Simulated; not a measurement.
A run of the program is set up as follows.

input.yaml

```yaml
crystal:
  lattice:
    - [6.6350096902, -1.9927788869, 0.0]
    - [6.6350096902, 1.9927788869, 0.0]
    - [-2.0763673399, 0.0, 6.7443524632]
  atoms:
    - { symbol: Zr, position: [0.89897747, 0.89897747, 0.78825002] }
    - { symbol: Zr, position: [0.80723488, 0.80723488, 0.21204798] }
    - { symbol: Zr, position: [0.19276512, 0.19276512, 0.78795202] }
    - { symbol: Zr, position: [0.10102253, 0.10102253, 0.21174998] }
    - { symbol: O, position: [0.94100373, 0.94100373, 0.12188958] }
    - { symbol: O, position: [0.35592178, 0.35592178, 0.79074856] }
    - { symbol: O, position: [0.8701711, 0.8701711, 0.49545385] }
    - { symbol: O, position: [0.73976128, 0.73976128, 0.85403221] }
    - { symbol: O, position: [0.26023872, 0.26023872, 0.14596779] }
    - { symbol: O, position: [0.1298289, 0.1298289, 0.50454615] }
    - { symbol: O, position: [0.64407822, 0.64407822, 0.20925144] }
    - { symbol: O, position: [0.05899627, 0.05899627, 0.87811042] }
hamiltonian:
  xc: rpbe
  pseudopotentials: { kind: paw }
kpoints:
  mp_grid: { grid: [7, 7, 4] }
scf:
  occupations: { method: fermi_dirac, width: 0.05 }
output:
  forces: true
  stress: true
  eigenvalues: true
  write_density: true
  write_potential: true
  elf: true
  volumetric_format: npy
relax:
  f_tol: 0.01
  max_steps: 40
  cell: { stress_tol: 0.05 }
```

Potentials or basis: built-in PAW.

Command:

```bash
$ dft run input.yaml --threads 4 --pin off --max-ram 11264MiB --backend cpu --events-out ev --progress --plain --runs-dir out
```

Task: Predict the relaxed volume.

Result: 15.37 Å³/atom.

Task: Estimate the relaxed cell.

Result: a = 6.993 Å, b = 6.993 Å, c = 7.148 Å, α = 106.37°, β = 106.37°, γ = 33.50°.

Step by step:
| step | energy change (eV) | largest force (eV/Å) | volume (Å³) |
| --- | --- | --- | --- |
| 1 | 0.0000 | 0.1442 | 178.35 |
| 2 | -0.0817 | 0.0855 | 185.43 |
| 3 | -0.0902 | 0.0500 | 184.26 |
| 4 | -0.0908 | 0.0319 | 184.09 |
| 5 | -0.0907 | 0.0245 | 184.19 |
| 6 | -0.0909 | 0.0044 | 184.19 |
| 7 | -0.1121 | 0.0040 | 184.19 |
| 8 | -0.1115 | 0.0028 | 184.43 |
| 9 | -0.1122 | 0.0028 | 184.43 |

Caveat: odd divisions of the mesh miss points on the zone boundary, where band edges often lie, so the gap on the mesh can be too wide; the plane-wave basis is chosen anew once the cell has moved, so the energies of steps on either side of that aren't comparable; the pressure holds a Pulay correction of +0.5 GPa for the finite cutoff; the PAW data sets come from PBE, with cores solved anew for the run's functional, which leaves a small shift of forces and pressure.

Timing: the RPBE cell relaxation behind this (12 atoms in its input) took 2.2 min on 4 threads of Arm Neoverse V1, with a peak memory of 0.92 GiB. The host was shared, so the time is rough. The program was a development build.
